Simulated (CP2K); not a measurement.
The system is CaF2 (Fluorite).

```
Ca F
1.0
     3.86222    0.00000    0.00000
     1.93111    3.34478    0.00000
     1.93111    1.11493    3.15349
Ca F
1 2
Direct
  0.00000 0.00000 0.00000
  0.75000 0.75000 0.75000
  0.25000 0.25000 0.25000
```

```yaml
Program: CP2K 2026.2
Task: single point
Functional: PBE
Potentials_or_basis: POTENTIAL_UZH Ca GTH-PBE-q10, F GTH-PBE-q7; TZVP-MOLOPT-PBE-GTH basis
Density_cutoff: 10204 eV
k_mesh: 8 × 8 × 8
Occupations: fermi-dirac, width 0.05 eV
Spin: no spin polarisation
```

On this cell: pressure 3.1 GPa; largest force zero by symmetry; band gap on the k mesh 7.25 eV, indirect (least direct gap 7.52 eV).

The same run follows on a disturbed copy (atoms moved at random, drawn with an rms of 0.05 Å):

```xyz
3
Lattice="3.8622 0.0000 0.0000 1.9311 3.3448 0.0000 1.9311 1.1149 3.1535" Properties=species:S:1:pos:R:3 pbc="T T T"
Ca    0.0362   -0.0365   -0.0335
F     5.7902    3.3682    2.3906
F     1.9051    1.0715    0.7627
```

Problem. What does the disturbed cell give?

Solution. The energy moves by +9.4 meV/atom; pressure 3.4 GPa; largest force 0.460 eV/Å; band gap on the k mesh 7.23 eV, indirect (least direct gap 7.49 eV).

Forces in eV/Å, atoms in the order of the input:
```
Ca  -0.293  0.130  0.150
F    0.068 -0.368 -0.268
F    0.198  0.189  0.132
```

Stress tensor (GPa, compression positive):
```
4.44 0.07 0.07
0.07 3.12 0.59
0.07 0.59 2.68
```

The forces don't sum to zero, so they hold noise of the program's grid.

Caveats: the basis of atomic orbitals isn't converged, which shifts pressures, moduli and gaps.

A k mesh can miss the band edges.

Time and hardware: of two timed runs behind this (PBE single point; inputs of 3 atoms), the shorter took 32 s of wall time and the longer 50 s, on one thread of Arm Neoverse V2. Launch command: `OMP_NUM_THREADS=1 cp2k.psmp -i caf2_scf.inp -o caf2_scf.out`. The hosts were shared with other jobs, which can slow a run.
